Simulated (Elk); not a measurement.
# Ga: the change of interstitial charge with volume per atom

All-electron APW+lo DFT of a crystal at fixed atoms; charges and moments inside the muffin-tin spheres and between them, moments signed along the start. The results are calculated, by Elk 11.2.3 patched.

Cell of the first row (space group I4/mmm, No. 139):
```
Ga
1.0
     -1.3753     1.3753     2.1835
      1.3753    -1.3753     2.1835
      1.3753     1.3753    -2.1835
Ga
1
Direct
  0.00000 0.00000 0.00000
```

Settings of every row: method all-electron APW+lo; functional PBE; relativity scalar; k mesh 16x16x16; filling fermi-dirac; smearing width 0.0544 eV; radius times cutoff 8; density cutoff 16 1/bohr; wave l max 10; potential l max 7; inner l max 3; radial mesh scale 2; empty states per atom 8; radial step 4; loop limit 120; point nuclei yes; added local orbitals none.

Atom:
```csv
element,start moment (sign of the seed field),sphere radius (Å)
Ga,0,1.27
```

```csv
row,volume per atom (Å³),interstitial charge (electrons)
1,16.521,1.3261
2,16.872,1.3464
3,17.224,1.3653
4,17.4,1.3743
5,17.575,1.3831
6,17.751,?
7,17.927,1.3997
8,18.278,1.4153
9,18.63,1.4299
```

Question: what interstitial charge should row 6 give?

Worked fit of interstitial charge. Take t = volume per atom − 18, in Å³. The shown rows have t = -1.479, -1.128, -0.776, -0.6, -0.425, -0.073, 0.278, 0.63. Least squares give interstitial charge = 1.40313 + 0.045259 × t − 0.004566 × t² electrons; a straight line predicts inner rows, each left out in turn, worse (root mean square 0.0016 against 0.0001 electrons). The rows lie off it by -0.0001, 0.0001, 0.0000, 0.0000, 0.0000, -0.0001, -0.0001, 0.0001. The withheld row has t = -0.249, so the fit gives 1.40313 + 0.045259 × (-0.249) − 0.004566 × (-0.249)² = 1.3916 electrons.

The calculation gave 1.3915 electrons. The fit lies 0.0001 electrons (0.096 % of the column's range) above it, one unit of the last digit.

Time and hardware: 9 timed runs behind this took 49 to 68 s of wall time each (median 52 s), on one thread of Arm Neoverse N1. Launch command: `OMP_NUM_THREADS=1 elk`. The hosts were shared with other jobs.
